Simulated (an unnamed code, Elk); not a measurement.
## Do Elk and the unnamed code agree on In (I4/mmm)?

```yaml
crystal:
  lattice:
    - [-1.62547, 1.62547, 2.47370]
    - [1.62547, -1.62547, 2.47370]
    - [1.62547, 1.62547, -2.47370]
  atoms:
    - { symbol: In, position: [0.00000, 0.00000, 0.00000] }
```

Cell and positions are as listed in the database, not relaxed. Both programs use LDA, scalar-relativistic bands, a 12×12×12 mesh for the density and a 20×20×20 mesh for the levels. Elk 11.2.3 with local patches: APW+lo, RKmax 7.5, extra and conduction local orbitals on the fine mesh. The unnamed code: LAPW with a basis error target of 1 meV/atom.

(1) How do the interband spectra along x compare, as means of ε₂ over windows of 3 eV (independent particles; Gaussian lines of σ = 0.15 eV in the unnamed code, Lorentzian lines of half width 0.19 eV in Elk)?

(2) And the Drude plasma energy along x?

## Answers

(1) 

| window (eV) | Elk | unnamed code | unnamed code/Elk |
| --- | --- | --- | --- |
| 3 to 6 | 1.98 | 1.62 | 0.82 |
| 6 to 9 | 0.34 | 0.26 | 0.77 |
| 9 to 12 | 0.11 | 0.08 | – |
| 12 to 15 | 0.17 | 0.14 | 0.86 |
| 15 to 18 | 0.48 | 0.49 | 1.02 |

Lorentzian tails move some weight between windows, most of all next to a gap or a strong peak.

(2) Elk's sum at the mesh points (smearing 0.19 eV) gives 10.20 eV, the unnamed code's at the mesh points (smearing 0.027 eV) 11.82 eV, and a sum over the unnamed code's slopes with each state quadratic over its cell 10.23 eV. Sums at mesh points hang on mesh and smearing, so their spread is mostly sampling and not basis.

Limits of these numbers: filled d bands lie too high at this level, so their transitions start too early; these sums move with the mesh, by several per cent and more for small sheets.

Wall times: LDA band structure in the unnamed code, 2.6 min, on one thread of Arm Neoverse V1. The hosts were shared, and the unnamed code was a development build.
